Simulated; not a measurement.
**CaF₂: levels along high-symmetry lines**

```xyz
3
Lattice="0.0000 2.7580 2.7580 2.7580 0.0000 2.7580 2.7580 2.7580 0.0000" Properties=species:S:1:pos:R:3 pbc="T T T"
Ca    0.0000    0.0000    0.0000
F     4.1370    4.1370    4.1370
F     1.3790    1.3790    1.3790
```

Atoms are numbered in the order listed.

The conventional cell has a = 5.516 Å, b = 5.516 Å, c = 5.516 Å, α = 90.00°, β = 90.00°, γ = 90.00°. Ca (atom 1) has 8 F at 2.39 Å as nearest neighbours. F (atom 2) has 4 Ca at 2.39 Å as nearest neighbours.

Structure from Materials Project entry mp-2741 (possibly hypothetical), not relaxed further.

These are results of DFT, r2SCAN, all-electron LAPW, scalar-relativistic, not measurements.

The runs use a Γ-centred 9×9×9 k mesh, Fermi–Dirac smearing of 0.03 eV, basis error target 0.5 meV/atom, no spin polarisation.

Points in fractions of the reciprocal vectors of this cell: Γ (0, 0, 0), X (0.5, 0, 0.5), U (0.625, 0.25, 0.625), K (0.375, 0.375, 0.75), L (0.5, 0.5, 0.5), W (0.5, 0.25, 0.75). The path joins them by straight lines in the order Γ–X–U–K–Γ–L–W–X; legs that retrace an earlier one aren't tabulated. Energies are in eV from the top of the valence band.

Question: Is there a gap, and where are the band edges?

Answer: 7.78 eV, indirect from X (0.5, 0, 0.5) to Γ.

Question: List the levels between -5 and 5 eV at the symmetry points.

Answer: 
Γ: -2.00 (×3), -0.25 (×3)
X: -2.59, -1.61 (×2), -0.34 (×2), 0.00
U: -2.34, -1.67, -1.47, -0.60, -0.42, -0.09
K: -2.34, -1.67, -1.47, -0.60, -0.42, -0.09
L: -1.43 (×2), -1.23, -1.20, -0.82 (×2)
W: -2.16, -2.06, -1.01 (×2), -0.25, -0.09

Kohn–Sham gaps of semilocal functionals usually fall short of measured ones.

The run behind this (3 atoms in its input) needed 16 s (wall time) on one thread (processor not recorded). The program was a development build.
